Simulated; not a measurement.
# Li2CO3: gradients before and after relaxing the atoms

Start: a COD entry, taken as it stands.

```cif
data_Li2CO3
_symmetry_space_group_name_H-M 'C2/c'
_symmetry_Int_Tables_number 15
_cell_length_a 8.3593
_cell_length_b 4.9725
_cell_length_c 6.1975
_cell_angle_alpha 90.000
_cell_angle_beta 114.830
_cell_angle_gamma 90.000
loop_
_atom_site_label
_atom_site_type_symbol
_atom_site_symmetry_multiplicity
_atom_site_Wyckoff_symbol
_atom_site_fract_x
_atom_site_fract_y
_atom_site_fract_z
Li Li 8 f 0.6965 0.9484 0.8344
C C 4 e 0.5000 0.5657 0.2500
O7 O 4 e 0.5000 0.8213 0.2500
O9 O 8 f 0.1459 0.9365 0.3127
```

One atom of each set is listed; the run and its k-mesh use a cell of 12 atoms with edges of 4.86, 4.86, 6.20 Å.

Computed with an electronic-structure code: DFT, PBE, plane waves and PAW, scalar-relativistic, 420 eV cutoff, Γ-centred 5×5×4 k-points, Fermi–Dirac smearing 0.02 eV.

The largest force at the start is 0.99 eV/Å. Relaxing the ions at fixed cell moves them by 0.016 Å at most (atom 8, O) and 0.012 Å rms. End positions:

Li (0.6976, 0.9472, 0.8358)
C (0.5000, 0.5670, 0.2500)
O7 (0.5000, 0.8244, 0.2500)
O9 (0.1475, 0.9358, 0.3127)

| site | moved (Å) | first shell before | first shell after | V_zz before (10²¹ V/m²) | η before |
| --- | --- | --- | --- | --- | --- |
| Li | 0.011 | 4 O at 1.89–2.03 Å | 4 O at 1.89–2.01 Å | 0.089 | 0.90 |
| C | 0.007 | 3 O at 1.27–1.29 Å | 3 O at 1.28–1.30 Å | 2.69 | 0.12 |
| O7 | 0.016 | 1 C at 1.27 Å, 2 Li at 1.89 Å | 1 C at 1.28 Å, 2 Li at 1.89 Å | -11.79 | 0.96 |
| O9 | 0.013 | 1 C at 1.29 Å, 3 Li at 1.95–2.03 Å | 1 C at 1.30 Å, 3 Li at 1.94–2.01 Å | 12.08 | 0.93 |

Q: What are V_zz and η after the relaxation?

A: 

```
site  V_zz after  η after  change of V_zz
  Li       0.081     0.83           -0.01
   C        2.64     0.14           -0.05
  O7      -11.94     0.97           -0.15
  O9       12.51     0.88           +0.43
```

The largest change of V_zz is on O9, from 12.08 to 12.51. In per cent, |V_zz| changes by -2 on C, +1 to +4 on O (all sites that start above 0.5).

With these PAW files V_zz is typically within 2 to 3 % of all-electron values, but misses above 10 % occur on Li.
Before: At this cell the principal stresses reach 6 GPa in size with PBE, which can matter for small gradients.

Run times: of two timed runs behind this (inputs of 12 atoms), the shorter took 7.3 s of wall time and the longer 22 s, on one thread of Intel Xeon 6975P-C (Granite Rapids). Launch command: `dft run input.yaml --threads 1 --pin off --max-ram 2560MiB --backend cpu --events-out ev --progress --plain --runs-dir out`. The hosts were shared with other jobs. The program was a development build.
